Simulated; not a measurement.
## A series in volume scale on NbRu

Periodic Kohn-Sham DFT of a crystal at fixed atoms, scaled to volume_scale times the given cell; pressure positive in compression, energy less spherical unpolarised free atoms, largest_vzz the field gradient of largest size among the nuclei. The results are calculated, by an electronic-structure code.

The cell before it is scaled or strained (space group Pm-3m, No. 221):
```
CELL_PARAMETERS angstrom
3.18650 0.00000 0.00000
0.00000 3.18650 0.00000
0.00000 0.00000 3.18650
ATOMIC_POSITIONS crystal
Nb 0.00000 0.00000 0.00000
Ru 0.50000 0.50000 0.50000
```

Settings of every row: method all-electron LAPW; functional PBEsol; relativity scalar; k mesh 10x10x10; filling fermi-dirac; smearing width 0.03 eV; basis error target 1 meV/atom; nucleus gaussian.

Atom start moment: 0 on all atoms.

Limits: the cell comes from a prototype or a list of computed structures and needn't be the stable phase.

| row | volume scale | V (Å³/atom) | energy less free atoms (eV/atom) | pressure (GPa) |
| --- | --- | --- | --- | --- |
| 1 | 0.95 | 15.369 | -10.683 | 1.81 |
| 2 | 0.975 | 15.773 | ? | ? |
| 3 | 1 | 16.177 | -10.6603 | -10.279 |
| 4 | 1.025 | 16.582 | -10.628 | -15.171 |
| 5 | 1.05 | 16.986 | -10.5842 | -19.414 |

Question: what energy less free atoms and pressure should row 2 give?

Worked fit of energy less free atoms. Take u = (V_r/V)^(2/3) − 1 with V_r = 16.38 Å³ an atom, which is twice the finite (Eulerian) strain; such expansions in the strain, on which the Birch-Murnaghan equation of state is built, carry the rest volume and the bulk modulus. The shown rows have u = 0.04339, 0.00835, -0.00814, -0.02393. Least squares give energy less free atoms = −10.64567 − 1.9618 × u + 25.385 × u² eV/atom; a straight line predicts inner rows, each left out in turn, worse (root mean square 0.018 against 4.5e-05 eV/atom). All shown rows lie on it to the printed digit. Its lowest point lies at u = 0.0386, or V = 15.47 Å³ an atom, and the curvature there gives the bulk modulus at fixed shape and fractions, B = (4/9)(1 + u)² E″(u)/V = 252 GPa. The withheld row has u = 0.02549, so the fit gives −10.64567 − 1.9618 × (0.02549) + 25.385 × (0.02549)² = -10.6792 eV/atom.

The calculation gave -10.6793 eV/atom. The fit lies 0.0001 eV/atom (0.1 % of the column's range) above it, one unit of the last digit.

Worked fit of pressure. Take u = (V_r/V)^(2/3) − 1 with V_r = 16.38 Å³ an atom, which is twice the finite (Eulerian) strain; such expansions in the strain, on which the Birch-Murnaghan equation of state is built, carry the rest volume and the bulk modulus. The shown rows have u = 0.04339, 0.00835, -0.00814, -0.02393. Least squares give pressure = −12.8198 + 297.364 × u + 916.87 × u² GPa; a straight line predicts inner rows, each left out in turn, worse (root mean square 0.63 against 0.017 GPa). The rows lie off it by 0.001, -0.006, 0.009, -0.003 (root mean square 0.0056 GPa). The pressure vanishes at u = 0.0385, or V = 15.48 Å³ an atom, and there the bulk modulus at fixed shape and fractions is B = −V dP/dV = (2/3)(1 + u) dP/du = 255 GPa. The withheld row has u = 0.02549, so the fit gives −12.8198 + 297.364 × (0.02549) + 916.87 × (0.02549)² = -4.644 GPa.

The calculation gave -4.65 GPa. The fit lies 0.006 GPa (0.028 % of the column's range) above it; its largest miss of a shown row is 0.009 GPa.

Time and hardware: 5 timed runs behind this (inputs of 2 atoms) needed 19 to 31 s of wall time each (median 19 s), on one thread of Arm Neoverse V1. Launch command: `dft run input.yaml --threads 1 --pin off --max-ram 2048MiB --backend cpu --events-out ev --progress --plain --runs-dir out`. The hosts were shared with other jobs. The program was a development build.
